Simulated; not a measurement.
# SiC: stiffness from strained cells

Aim: the elastic tensor from the stress of slightly strained cells, and the moduli that follow. Runs: cell and atoms relaxed (PAW); reference run (PAW and LAPW); cell relaxed at 10 GPa (PAW); at 10 GPa (PAW).

Method: DFT PBEsol, frozen-core PAW and all-electron LAPW, scalar-relativistic unless said.

2 further runs of the same task are left out: 1 that didn't finish, 1 set aside as unsound or not needed.

## (1) Starting point

The structure is hexagonal, space group P6_3mc (No. 186). The conventional cell has a = 3.076 Å, b = 3.076 Å, c = 5.048 Å, α = 90.00°, β = 90.00°, γ = 120.00°. Si (site symmetry 3m) has 4 C at 1.87 to 1.94 Å as nearest neighbours. C (site symmetry 3m) has 4 Si at 1.87 to 1.94 Å as nearest neighbours.

Structure file:

```
Si C
1.0
     3.07600    0.00000    0.00000
    -1.53800    2.66389    0.00000
     0.00000    0.00000    5.04800
Si C
2 2
Direct
  0.33333 0.66667 0.00000
  0.66667 0.33333 0.50000
  0.33333 0.66667 0.38500
  0.66667 0.33333 0.88500
```

Cartesian axes are those of the input's lattice vectors. The structure goes back to a database entry.

## (2) Cell and atoms relaxed, PAW

input.yaml reads:

```yaml
crystal:
  lattice:
    - [3.07599999998, 0.0, 0.0]
    - [-1.53799999999, 2.66389414203, 0.0]
    - [0.0, 0.0, 5.048]
  atoms:
    - { symbol: Si, position: [0.333333333333, 0.666666666667, 0.0] }
    - { symbol: Si, position: [0.666666666667, 0.333333333333, 0.5] }
    - { symbol: C, position: [0.333333333333, 0.666666666667, 0.385] }
    - { symbol: C, position: [0.666666666667, 0.333333333333, 0.885] }
kpoints:
  mp_grid: { grid: [12, 12, 6] }
scf:
  occupations: { method: fermi_dirac, width: 0.1 }
hamiltonian:
  xc: pbesol
  pseudopotentials: { kind: paw }
relax:
  f_tol: 0.002
  max_steps: 80
  cell: {}
output:
  forces: true
  stress: true
```

Run with:

```sh
$ dft run input.yaml --threads 2 --pin off --max-ram 5120MiB --backend cpu --events-out ev --progress --plain --runs-dir out
```

## (3) Reference run, PAW

input.yaml reads:

```yaml
crystal:
  lattice:
    - [3.07577195844, 0.0, 0.0]
    - [-1.53788597922, 2.66369665226, 0.0]
    - [0.0, 0.0, 5.04753130514]
  atoms:
    - { symbol: Si, position: [0.333333333333, 0.666666666667, 0.004593115546] }
    - { symbol: Si, position: [0.666666666667, 0.333333333333, 0.504593115546] }
    - { symbol: C, position: [0.333333333333, 0.666666666667, 0.380406884454] }
    - { symbol: C, position: [0.666666666667, 0.333333333333, 0.880406884454] }
kpoints:
  mp_grid: { grid: [8, 8, 6] }
scf:
  occupations: { method: fixed }
hamiltonian:
  xc: pbesol
  pseudopotentials: { kind: paw }
elastic:
  mode: relaxed_ion
  stencil: two_point
  amplitude: 0.003
```

## (4) Reference run, LAPW

Edit input.yaml of step 3 so:

```diff
@@ -16,3 +16,3 @@
   xc: pbesol
-  pseudopotentials: { kind: paw }
+  pseudopotentials: { kind: all_electron, lapw: { basis_error: 0.001 } }
 elastic:
```

## (5) Cell relaxed at 10 GPa, PAW

Edit input.yaml of step 4 so:

```diff
@@ -16,6 +16,9 @@
   xc: pbesol
-  pseudopotentials: { kind: all_electron, lapw: { basis_error: 0.001 } }
-elastic:
-  mode: relaxed_ion
-  stencil: two_point
-  amplitude: 0.003
+  pseudopotentials: { kind: paw }
+relax:
+  f_tol: 0.002
+  max_steps: 80
+  cell: { p_target: 10 }
+output:
+  forces: true
+  stress: true
```

## (6) At 10 GPa, PAW

input.yaml reads:

```yaml
crystal:
  lattice:
    - [3.03415409824, 0.0, 0.0]
    - [-1.51707704912, 2.62765452808, 0.0]
    - [0.0, 0.0, 4.97699829696]
  atoms:
    - { symbol: Si, position: [0.333333333333, 0.666666666667, 0.004599268827] }
    - { symbol: Si, position: [0.666666666667, 0.333333333333, 0.504599268827] }
    - { symbol: C, position: [0.333333333333, 0.666666666667, 0.380400731173] }
    - { symbol: C, position: [0.666666666667, 0.333333333333, 0.880400731173] }
kpoints:
  mp_grid: { grid: [8, 8, 6] }
scf:
  occupations: { method: fixed }
hamiltonian:
  xc: pbesol
  pseudopotentials: { kind: paw }
elastic:
  mode: relaxed_ion
  stencil: two_point
  amplitude: 0.003
```

(Steps that only read results are left out.)

What does the calculation give? Wanted: C11; C12; C13; C33; C44; bulk, shear and Young's modulus; Debye temperature from sound speeds; universal anisotropy index.

**Answer**, as computed:

```
                           quantity              value
                          C11 (PAW)            504 GPa
                          C12 (PAW)            111 GPa
                          C13 (PAW)             57 GPa
                          C33 (PAW)            544 GPa
                          C44 (PAW)            150 GPa
    bulk, shear and Young's modulus  223, 184, 433 GPa
Debye temperature from sound speeds             1134 K
         universal anisotropy index               0.18
```

What this shows: All eigenvalues are positive, so the crystal is mechanically stable; by PAW K = 223 and G = 184 GPa, K/G = 1.21, on the brittle side of Pugh's rough line at 1.75, which was drawn for metals. Young's modulus runs from 387 to 534 GPa with direction. At 10 GPa K rises to 260 GPa. Cautions: frozen-core PAW files fitted under PBE, their cores solved anew for the functional of the run; constants at zero field, no piezoelectric stiffening.

**Sources of the measured values.**

The hexagonal space group P6₃mc covers several stackings of SiC, so each value below belongs to the polytype named.

For 6H at 292 K, polarised infrared reflectance puts the E1(TO) mode at 797.5 cm⁻¹ and the LO mode for E ⊥ c at a wavelength of 10.26 µm [2]. The TO value is a one-oscillator fit to a gray crystal, with reflectance scaled to a 97% maximum; the colour is linked to impurities that should not affect the main band [2].

For E ∥ c, A1(TO) is fitted at 787.8 cm⁻¹; its position is hard to constrain but clearly below that for E ⊥ c [2]. The corresponding A1(LO) is 966.9 cm⁻¹ with one oscillator and 968.9 cm⁻¹ with four [2]. Compiled 6H dielectric constants along c are 10.03 (static) and 6.70 (high-frequency) [3]. Their ratio, about 1.5, matches the squared LO/TO frequency ratio; this is a consistency check rather than independent support, since static constants of SiC are commonly derived from phonon frequencies by this very relation.

The four-oscillator fit adds weak features at 836.0 (broad), 883.7 and 888.5 cm⁻¹; the source suggests that impurities are connected with the strength of the folded modes [2]. A synthetic moissanite gem shows a further weak mode at 970.0 cm⁻¹ for E ⊥ c, which the source finds consistent with zone folding [2].

Hard X-ray photoemission from n-type 4H wafers, through about 10 nm of annealed SiO₂ on the Si face, gives C 1s at 282.7 eV, alike for four annealing atmospheres [6]. For the N₂-annealed sample, Si 1s lies at 1840.5 ± 0.1 eV, and Si 2s at 151.8 and 151.9 ± 0.1 eV with 6 and 4 keV photons [6]. These energies depend on the Fermi level, so splittings compare better with theory than absolute positions.

Compiled 6H bond lengths are 1.886 Å (three bonds) and 1.894 Å (along the stacking axis) [7]. Compiled cyclotron-resonance masses for 6H are 0.66 ± 0.02 (perpendicular) and 1.85 ± 0.03 m₀ (parallel) for holes, and 0.48 ± 0.02 m₀ for electrons (perpendicular) [8].

The compiled 6H indirect gap, 3.02 eV, is labelled room temperature [4] but matches the known low-temperature excitonic gap. Zero-point motion and exciton binding both place such an edge below a static quasiparticle gap.

Raman lines of a natural 6H grain from siliceous breccia include A1(LO) at 963.0 ± 0.3 cm⁻¹, below both infrared results, and E2(TO) at 762.0 and 783.0 ± 0.3 cm⁻¹ [1]. The E2 lines are unusual, lying some 5 cm⁻¹ below their customary positions.

Several compiled values are doubtful. The 4H c axis of 10.053 Å [3] is roughly 0.3% short. The 6H expansion along a, 4.3 × 10⁻⁶ /K [5], is too high for room temperature, where about 3 × 10⁻⁶ /K is usual. The 4H exciton binding energy of 35 meV [9] compares with a usual 20 meV. The 6H "optical phonon energy" of 0.104 eV [10] falls between the zone-centre TO and LO energies and represents neither.

Sources

[1] "Insight into the structural, elastic and electronic properties of a new orthorhombic 6O-SiC polytype" (2020, doi:10.1038/s41598-020-64415-4)
[2] "Optical properties of silicon carbide for astrophysical applications I. New laboratory infrared reflectance spectra and optical constants" (2008, arXiv:0803.1210)
[3] a printed reference work, on basic parameters of silicon carbide polytypes
[4] a printed reference work, on semiconductor band gaps, excitons and lattice parameters
[5] a printed reference work, on material properties of III-nitride semiconductors and SiC
[6] "Effects of nitridation on SiC/SiO$_2$ structures studied by hard X-ray photoelectron spectroscopy" (2019, arXiv:1912.06592)
[7] a printed reference work, on structural, mechanical and thermal properties of silicon carbide polytypes
[8] a printed reference work, on effective masses and transport in group IV semiconductors
[9] a printed reference work, on zinc oxide ultraviolet photodetectors and wide-gap semiconductors
[10] a printed reference work, on MESFET devices and semiconductor material properties

Wall time of the runs with 4 atoms in the input: PBEsol relaxation (2 runs), 6.2 to 11 s each; PBEsol elastic-constant run (3 runs), 56 s to 7.4 min each. They ran on 2 threads of Arm Neoverse V1. The times give a sense of scale, and aren't a controlled comparison. The hosts were shared with other jobs. The program was a development build.
